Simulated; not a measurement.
**SnTe under changes of volume**

One of the cells (29.767 Å³/atom); the others are scaled copies at fixed shape and fractional positions:

```
Te Sn
1.0
     3.90470    0.00000    0.00000
     0.00000    3.90470    0.00000
     0.00000    0.00000    3.90470
Te Sn
1 1
Cartesian
  1.9524 1.9524 1.9524
  0.0000 0.0000 0.0000
```

Measurements of this composition are mostly on another form, of space group No. 225.

| Property | Result |
| --- | --- |
| Program | unnamed code |
| Functional | r2SCAN |
| Potentials or basis | all-electron LAPW, scalar-relativistic |
| Cutoff | 152 eV (chosen from the basis error) |
| Basis error allowed | 0.001 eV/atom |
| k mesh | 7 × 7 × 7 |
| Occupations | fermi-dirac, width 0.05 eV |
| Spin | no spin polarisation |

| volume (Å³/atom) | energy over the lowest point (meV/atom) | pressure (GPa) |
| --- | --- | --- |
| 27.981 | 1.35 | 1.0 |
| 28.576 | 0.00 | 0.2 |
| 29.172 | 1.32 | -0.6 |
| 29.767 | ? | ? |
| 30.362 | 10.62 | -1.8 |
| 30.958 | 18.25 | -2.3 |
| 31.553 | 27.41 | -2.7 |

**Question.** What does the run at 29.767 Å³/atom give?

**Answer.** Energy over the lowest point 4.90 meV/atom; pressure -1.2 GPa.

Worked out: A Birch-Murnaghan fit of order 3 (a polynomial in V^(-2/3)) to the other rows has its minimum at 28.57 Å³/atom with B0 = V·E''(V) = 34 GPa and B' = 4.7. It gives 4.94 meV/atom at 29.767 Å³/atom, against the run's 4.90, and -dE/dV = -1.3 GPa, against -1.2.

Energies are extrapolated to zero smearing.

Cost: 7 timed runs behind this (r2SCAN single point; inputs of 2 atoms) took 4.9 to 6.5 s of wall time each (median 5.5 s), on one thread of Intel Xeon 6975P-C (Granite Rapids). Launch command: `dft run input.yaml --threads 1 --pin off --max-ram 3072MiB --backend cpu --events-out ev --progress --plain --runs-dir out`. The hosts were shared, and the program was a development build.
